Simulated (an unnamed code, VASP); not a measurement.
AlAs in VASP and in the unnamed code

```
CELL_PARAMETERS angstrom
0.00000 2.64846 2.64846
2.64846 0.00000 2.64846
2.64846 2.64846 0.00000
ATOMIC_POSITIONS crystal
Al 0.50000 0.50000 0.50000
As 0.00000 0.00000 0.00000
```

Alike in both runs: task single point; functional PBE; k mesh 8 × 8 × 8; occupations gaussian, width 0.1 eV; no spin polarisation.

|  | VASP | unnamed code |
| --- | --- | --- |
| version | VASP 6.6.1 | unnamed code |
| potentials or method | VASP PAW PBE potentials, release 64 (Al, As) | scalar-relativistic, plane waves, PAW |
| plane-wave cutoff (eV) | 520 | 420 |
| valence electrons in the cell | 8 | 18 |

```tsv
	VASP	unnamed code	unnamed code less VASP
gap on the k mesh at the Fermi level (eV)	none	none	-
pressure (GPa)	0.2	0.0	-0.21
```

A gap of «none» marks a metal or a gap that the smearing closes. The two sets of potentials don't hold the same shells in valence.

Run times:

|  | VASP | unnamed code |
| --- | --- | --- |
| wall time | not given | 1.2 s |
| run on | 1 core | 1 thread |
| processor | AMD EPYC 7R43 (Zen 3) | not recorded |
| launch command | `mpirun -np 1 vasp_std > vasp.out` | `dft run input.yaml --threads 1 --pin off --max-ram 1331MiB --backend cpu --events-out ev --progress --plain --runs-dir out` |

Each run was timed once on a shared host, so it is rough. A time includes anything else that the run computed. The unnamed code was a development build. These times show the scale of the cost.
